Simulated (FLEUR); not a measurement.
# CuPd (Skaergaardite) (Pm-3m) in FLEUR: further runs

One crystal, CuPd (Skaergaardite), is run at these levels: LDA; tasks: band structure, equation of state.

Everything below comes from runs of FLEUR MaX-R8.1 (later development tree). Logs are shortened: lines on timing, memory, paths and dates and some standing lists are left out, and cuts for length are marked.

### 1 The structure

Symmetry: Pm-3m, No. 221, cubic system. Conventional cell: a = 2.988 Å, b = 2.988 Å, c = 2.988 Å, α = 90.00°, β = 90.00°, γ = 90.00°. Pd (site symmetry m-3m) is surrounded by 8 Cu at 2.59 Å. Cu (site symmetry m-3m) is surrounded by 8 Pd at 2.59 Å.

### 2 Band structure, LDA

inp.xml

```xml
<?xml version="1.0" encoding="UTF-8" standalone="no"?>
<fleurInput fleurInputVersion="0.39">
   <comment>
      CuPd                                                                                                
   </comment>
   <calculationSetup>
      <cutoffs Kmax="4.71" Gmax="14.6" GmaxXC="14.6" numbands="0"/>
      <scfLoop itmax="60" minDistance="0.00001" maxIterBroyd="15" imix="Anderson" alpha="0.05" precondParam="0.0" spinf="2.0" sdNocoIR="T"/>
      <coreElectrons ctail="T" frcor="F" kcrel="0" coretail_lmax="0"/>
      <xcFunctional name="vwn" relativisticCorrections="F"/>
      <magnetism jspins="1"/>
      <soc l_soc="F" theta="0.0" phi="0.0" spav="F"/>
      <expertModes spex="0" secvar="F"/>
      <geometryOptimization l_f="F" forcealpha="1.0" forcemix="BFGS" epsdisp="0.00001" epsforce="0.00001"/>
      <ldaU l_linMix="F" mixParam="0.05" spinf="1.0"/>
   </calculationSetup>
   <cell>
      <bzIntegration valenceElectrons="37.0" mode="hist" fermiSmearingEnergy="0.00183747">
         <kPointListSelection listName="default-1"/>
         <!-- k-points included here -->
         <xi:include xmlns:xi="http://www.w3.org/2001/XInclude" href="kpts.xml"> </xi:include>
      </bzIntegration>
      <!-- symmetry operations included here -->
      <xi:include xmlns:xi="http://www.w3.org/2001/XInclude" href="sym.xml"> </xi:include>
      <bulkLattice scale="1.0">
         <bravaisMatrix>
[... 32 lines left out ...]
         <energyParameters s="4" p="4" d="3" f="4"/>
         <lo type="SCLO" l="0" n="3" eDeriv="0"/>
         <lo type="SCLO" l="1" n="3" eDeriv="0"/>
         <lo type="SCLO" l="1" n="3" eDeriv="1"/>
         <lo type="SCLO" l="2" n="3" eDeriv="2"/>
         <lo type="SCLO" l="3" n="4" eDeriv="2"/>
      </species>
   </atomSpecies>
   <atomGroups>
      <atomGroup species="Palladium (Pd)">
         <relPos label="                   1">1.000/2.000 1.000/2.000 1.000/2.000</relPos>
         <force calculate="T" relaxXYZ="TTT"/>
      </atomGroup>
      <atomGroup species="Copper (Cu)">
         <relPos label="                   2">.0000000000 .0000000000 .0000000000</relPos>
         <force calculate="T" relaxXYZ="TTT"/>
      </atomGroup>
   </atomGroups>
   <output dos="F" band="F" slice="F">
      <checks vchk="F" cdinf="F"/>
      <bandDOS minEnergy="-.5*Htr" maxEnergy="0.5*Htr" sigma="0.015" storeEVData="T"/>
      <vacuumDOS vacdos="F" integ="F" star="F" nstars="0" locx1="0.0" locy1="0.0" locx2="0.0" locy2="0.0" nstm="0" tworkf="0.0"/>
      <unfoldingBand unfoldBand="F" supercellX="1" supercellY="1" supercellZ="1"/>
      <plotting iplot="0" polar="F">
         <plot TwoD="T" vec1="  1.0  0.0  0.0" vec2="  0.0  1.0  0.0" vec3="  0.0  0.0  1.0" zero="  0.0  0.0  0.0" file="plot"/>
      </plotting>
      <chargeDensitySlicing numkpt="0" minEigenval="0.0" maxEigenval="0.0" nnne="0" pallst="F"/>
      <specialOutput eonly="F"/>
      <moessbauerParams electricFieldGradient="T" isomerShift="T" coreHyperfine="T" valenceHyperfine="T"/>
      <magneticCircularDichroism mcd="F" energyLo="-10.0" energyUp="0.0"/>
   </output>
  <!-- We include the file relax.xml here to enable relaxations (see documentation) -->
  <xi:include xmlns:xi="http://www.w3.org/2001/XInclude" href="relax.xml"> <xi:fallback/> </xi:include>
</fleurInput>
```

crystal.txt

```
CuPd
&input cartesian=F /
2.9880000000  0.0000000000  0.0000000000
0.0000000000  2.9880000000  0.0000000000
0.0000000000  0.0000000000  2.9880000000
1.8897261246
1.0 1.0 1.0

2
46 0.5000000000  0.5000000000  0.5000000000
29 0.0000000000  0.0000000000  0.0000000000

&kpt div1=9 div2=9 div3=9 gamma=T /
```

inp.xml (bands)

```
<?xml version="1.0" encoding="UTF-8" standalone="no"?>
<fleurInput fleurInputVersion="0.39">
   <comment>
      CuPd                                                                                                
   </comment>
   <calculationSetup>
      <cutoffs Kmax="4.71" Gmax="14.6" GmaxXC="14.6" numbands="0"/>
      <scfLoop itmax="60" minDistance="0.00001" maxIterBroyd="15" imix="Anderson" alpha="0.05" precondParam="0.0" spinf="2.0" sdNocoIR="T"/>
      <coreElectrons ctail="T" frcor="F" kcrel="0" coretail_lmax="0"/>
      <xcFunctional name="vwn" relativisticCorrections="F"/>
      <magnetism jspins="1"/>
      <soc l_soc="F" theta="0.0" phi="0.0" spav="F"/>
      <expertModes spex="0" secvar="F"/>
      <geometryOptimization l_f="F" forcealpha="1.0" forcemix="BFGS" epsdisp="0.00001" epsforce="0.00001"/>
      <ldaU l_linMix="F" mixParam="0.05" spinf="1.0"/>
   </calculationSetup>
   <cell>
      <bzIntegration valenceElectrons="37.0" mode="hist" fermiSmearingEnergy="0.00183747">
         <kPointListSelection listName="path-1"/>
         <!-- k-points included here -->
         <xi:include xmlns:xi="http://www.w3.org/2001/XInclude" href="kpts.xml"> </xi:include>
      </bzIntegration>
      <!-- symmetry operations included here -->
      <xi:include xmlns:xi="http://www.w3.org/2001/XInclude" href="sym.xml"> </xi:include>
      <bulkLattice scale="1.0">
         <bravaisMatrix>
[... 31 lines left out ...]
         </electronConfig>
         <energyParameters s="4" p="4" d="3" f="4"/>
         <lo type="SCLO" l="0" n="3" eDeriv="0"/>
         <lo type="SCLO" l="1" n="3" eDeriv="0"/>
         <lo type="SCLO" l="1" n="3" eDeriv="1"/>
         <lo type="SCLO" l="2" n="3" eDeriv="2"/>
         <lo type="SCLO" l="3" n="4" eDeriv="2"/>
      </species>
   </atomSpecies>
   <atomGroups>
      <atomGroup species="Palladium (Pd)">
         <relPos label="                   1">1.000/2.000 1.000/2.000 1.000/2.000</relPos>
         <force calculate="T" relaxXYZ="TTT"/>
      </atomGroup>
      <atomGroup species="Copper (Cu)">
         <relPos label="                   2">.0000000000 .0000000000 .0000000000</relPos>
         <force calculate="T" relaxXYZ="TTT"/>
      </atomGroup>
   </atomGroups>
   <output dos="F" band="T" slice="F">
      <checks vchk="F" cdinf="F"/>
      <bandDOS minEnergy="-.5*Htr" maxEnergy="0.5*Htr" sigma="0.015" storeEVData="T"/>
      <vacuumDOS vacdos="F" integ="F" star="F" nstars="0" locx1="0.0" locy1="0.0" locx2="0.0" locy2="0.0" nstm="0" tworkf="0.0"/>
      <unfoldingBand unfoldBand="F" supercellX="1" supercellY="1" supercellZ="1"/>
      <plotting iplot="0" polar="F">
         <plot TwoD="T" vec1="  1.0  0.0  0.0" vec2="  0.0  1.0  0.0" vec3="  0.0  0.0  1.0" zero="  0.0  0.0  0.0" file="plot"/>
      </plotting>
      <chargeDensitySlicing numkpt="0" minEigenval="0.0" maxEigenval="0.0" nnne="0" pallst="F"/>
      <specialOutput eonly="F"/>
      <moessbauerParams electricFieldGradient="T" isomerShift="T" coreHyperfine="T" valenceHyperfine="T"/>
      <magneticCircularDichroism mcd="F" energyLo="-10.0" energyUp="0.0"/>
   </output>
  <!-- We include the file relax.xml here to enable relaxations (see documentation) -->
  <xi:include xmlns:xi="http://www.w3.org/2001/XInclude" href="relax.xml"> <xi:fallback/> </xi:include>
</fleurInput>
```

Potentials or basis: all-electron, FLAPW.

Run with:

```console
> inpgen -f crystal.txt -profile fastHighL
> # inp.xml edited to the form shown
> fleur_MPI
> fleur_MPI   # second run, on inp.xml (bands)
```

The program printed:

```text
Welcome to FLEUR        (www.flapw.de)
      MaX-Release 8.1          (www.max-centre.eu)

 ========== k-point set info ==========
 Selected k-point list: default-1
 k-point list type: mesh
 9 x 9 x 9
 Number of k points: 35

 ------------Calculation Setup---------------------------
 Number of MPI-tasks      :            1
 Number of PE/node        :            1
 Number of OMP-threads    :            1
 Most efficient MPI parallelization for:
           1           5           7          35
 Additional eigenvalue parallelization possible
 Number of basis functions:          398
 Approximate size of matrices (H+S) per k-point:         0.002 GB
 --------------------------------------------------------
 Iteration:     1   Distance:      34.72991124 me/bohr^3
 Iteration:     2   Distance:      21.09168703 me/bohr^3
 Iteration:     3   Distance:       9.85173537 me/bohr^3
 Iteration:     4   Distance:       7.70422469 me/bohr^3
 Iteration:     5   Distance:       4.31497857 me/bohr^3
 Iteration:     6   Distance:       3.09075952 me/bohr^3
 Iteration:     7   Distance:       1.20615757 me/bohr^3
 Iteration:     8   Distance:       1.60315340 me/bohr^3
 Iteration:     9   Distance:       0.24192286 me/bohr^3
 Iteration:    10   Distance:       0.14777075 me/bohr^3
 Iteration:    11   Distance:       0.07469907 me/bohr^3
 Iteration:    12   Distance:       0.05817263 me/bohr^3
 Iteration:    13   Distance:       0.00783268 me/bohr^3
 Iteration:    14   Distance:       0.00612593 me/bohr^3
 Iteration:    15   Distance:       0.00037283 me/bohr^3
 Iteration:    16   Distance:       0.00024161 me/bohr^3
 Iteration:    17   Distance:       0.00015481 me/bohr^3
 Iteration:    18   Distance:       0.00007010 me/bohr^3
 Iteration:    19   Distance:       0.00002028 me/bohr^3
 Iteration:    20   Distance:       0.00000171 me/bohr^3

 ********************************************************************
 Run finished successfully
 Stop message:
   all done
 ********************************************************************
```

Wall time 45 s (1 thread of AMD EPYC 7R43 (Zen 3), shared host); peak memory 0.06 GiB.

What came out:

* Free energy: -182176.4142 eV
* Band gap along the path: none (metal or under the smearing width)
* Valence electrons inside the program's atomic spheres: Pd 16.77; Cu 17.55 (radii Pd 2.45, Cu 2.08 bohr)

Levels at the corners of the path, in eV from the Fermi level:
```tsv
point	band 16	band 17	band 18	band 19	band 20	band 21
Γ	-1.09	-0.11	-0.11	-0.11	8.87	8.87
X	-1.97	-1.61	-0.99	-0.61	1.11	14.68
M	-0.22	0.04	0.04	0.84	0.84	6.72
Γ	-1.09	-0.11	-0.11	-0.11	8.87	8.87
R	-1.22	-0.16	-0.16	6.22	7.94	7.94
X	-1.97	-1.61	-0.99	-0.61	1.11	14.68
M	-0.22	0.04	0.04	0.84	0.84	6.72
R	-1.22	-0.16	-0.16	6.22	7.94	7.94
```

Core levels (eV from the Fermi level):
| atom | levels |
| --- | --- |
| 1 Pd | 1s1/2 -24120.7, 2s1/2 -3520.6, 2p1/2 -3267.5, 2p3/2 -3108.3, 3s1/2 -633.0, 3p1/2 -533.0, 3p3/2 -505.3, 3d3/2 -327.5, 3d5/2 -322.0 |
| 2 Cu | 1s1/2 -8828.0, 2s1/2 -1057.1, 2p1/2 -926.9, 2p3/2 -906.4 |

### 3 Equation of state, LDA, 12.54 Å³/atom (volume scaled by 0.94)

Changes to inp.xml since step 2:

```diff
@@ -6,3 +6,3 @@
    <calculationSetup>
-      <cutoffs Kmax="4.71" Gmax="14.6" GmaxXC="14.6" numbands="0"/>
+      <cutoffs Kmax="4.85" Gmax="15.0" GmaxXC="15.0" numbands="0"/>
       <scfLoop itmax="60" minDistance="0.00001" maxIterBroyd="15" imix="Anderson" alpha="0.05" precondParam="0.0" spinf="2.0" sdNocoIR="T"/>
@@ -24,3 +24,3 @@
       <xi:include xmlns:xi="http://www.w3.org/2001/XInclude" href="sym.xml"> </xi:include>
-      <bulkLattice scale="1.0">
+      <bulkLattice scale="0.9795861087">
          <bravaisMatrix>
@@ -34,3 +34,3 @@
       <species name="Palladium (Pd)" element="Pd" atomicNumber="46">
-         <mtSphere radius="2.45" gridPoints="811" logIncrement="0.016"/>
+         <mtSphere radius="2.37" gridPoints="811" logIncrement="0.016"/>
          <atomicCutoffs lmax="10" lnonsphr="10"/>
@@ -51,3 +51,3 @@
       <species name="Copper (Cu)" element="Cu" atomicNumber="29">
-         <mtSphere radius="2.08" gridPoints="687" logIncrement="0.018"/>
+         <mtSphere radius="2.02" gridPoints="687" logIncrement="0.018"/>
          <atomicCutoffs lmax="8" lnonsphr="8"/>
```

Potentials or basis: all-electron, FLAPW.

Run with:

```console
> inpgen -f crystal.txt -profile fastHighL
> # inp.xml edited to the form shown
> fleur_MPI
```

Run time: 41 s. Hardware: 1 thread of AMD EPYC 7R43 (Zen 3), shared host; peak memory 0.08 GiB.

Results (log left out):

* Free energy: -182176.4673 eV
* Band gap on the k mesh: none (metal or under the smearing width)
* Valence electrons inside the program's atomic spheres: Pd 16.60; Cu 17.45 (radii Pd 2.37, Cu 2.02 bohr)

### 4 Equation of state, LDA, 12.81 Å³/atom (volume scaled by 0.96)

Changes to inp.xml since step 3:

```diff
@@ -24,3 +24,3 @@
       <xi:include xmlns:xi="http://www.w3.org/2001/XInclude" href="sym.xml"> </xi:include>
-      <bulkLattice scale="0.9795861087">
+      <bulkLattice scale="0.9864848297">
          <bravaisMatrix>
```

Run with:

```console
> inpgen -f crystal.txt -profile fastHighL
> # inp.xml edited to the form shown
> fleur_MPI
```

It took 44 s on 1 thread of AMD EPYC 7R43 (Zen 3), shared host; peak memory 0.08 GiB.

Results (log left out):

| Quantity | Value |
| --- | --- |
| Free energy | -182176.4618 eV |
| Band gap on the k mesh | none (metal or under the smearing width) |
| Valence electrons inside the program's atomic spheres | Pd 16.57; Cu 17.44 (radii Pd 2.37, Cu 2.02 bohr) |

### 5 Equation of state, LDA, 13.34 Å³/atom

Changes to inp.xml since step 4:

```diff
@@ -24,3 +24,3 @@
       <xi:include xmlns:xi="http://www.w3.org/2001/XInclude" href="sym.xml"> </xi:include>
-      <bulkLattice scale="0.9864848297">
+      <bulkLattice scale="1.0000000000">
          <bravaisMatrix>
```

Run with:

```console
> inpgen -f crystal.txt -profile fastHighL
> # inp.xml edited to the form shown
> fleur_MPI
```

It took 44 s on 1 thread of AMD EPYC 7R43 (Zen 3), shared host; peak memory 0.08 GiB.

The run converged. Its results:

```
Free energy                                           : -182176.4132 eV
Band gap on the k mesh                                : none (metal or under the smearing width)
Valence electrons inside the program's atomic spheres : Pd 16.52; Cu 17.40 (radii Pd 2.37, Cu 2.02 bohr)
```

### 6 Equation of state, LDA, 13.87 Å³/atom (volume scaled by 1.04)

Changes to inp.xml since step 5:

```diff
@@ -24,3 +24,3 @@
       <xi:include xmlns:xi="http://www.w3.org/2001/XInclude" href="sym.xml"> </xi:include>
-      <bulkLattice scale="1.0000000000">
+      <bulkLattice scale="1.0131594038">
          <bravaisMatrix>
```

Potentials or basis: all-electron, FLAPW.

Run with:

```console
> inpgen -f crystal.txt -profile fastHighL
> # inp.xml edited to the form shown
> fleur_MPI
```

Wall time 47 s (1 thread of AMD EPYC 7R43 (Zen 3), shared host); peak memory 0.08 GiB.

Results (log left out):

* Free energy: -182176.3245 eV
* Band gap on the k mesh: none (metal or under the smearing width)
* Valence electrons inside the program's atomic spheres: Pd 16.48; Cu 17.38 (radii Pd 2.37, Cu 2.02 bohr)

### 7 Equation of state, LDA, 14.14 Å³/atom (volume scaled by 1.06)

Changes to inp.xml since step 6:

```diff
@@ -24,3 +24,3 @@
       <xi:include xmlns:xi="http://www.w3.org/2001/XInclude" href="sym.xml"> </xi:include>
-      <bulkLattice scale="1.0131594038">
+      <bulkLattice scale="1.0196128224">
          <bravaisMatrix>
```

Run with:

```console
> inpgen -f crystal.txt -profile fastHighL
> # inp.xml edited to the form shown
> fleur_MPI
```

It took 48 s on 1 thread of AMD EPYC 7R43 (Zen 3), shared host; peak memory 0.08 GiB.

The run converged. Its results:

* Free energy: -182176.2682 eV
* Band gap on the k mesh: none (metal or under the smearing width)
* Valence electrons inside the program's atomic spheres: Pd 16.46; Cu 17.37 (radii Pd 2.37, Cu 2.02 bohr)

### 8 Equation of state, LDA

No new run: the results of the series are fitted here.

What came out:

```
Equilibrium volume : 12.57 Å³/atom (rough: see the caveat)
Bulk modulus       : 208 GPa (rough)
```

Energy against volume, from the lowest point:
```csv
volume (Å³/atom),energy (meV/atom)
12.538,0.00
12.805,2.75
13.339,27.05
13.872,71.39
14.139,99.54
```

Caveat: the minimum lies near or beyond the end of the volumes run.
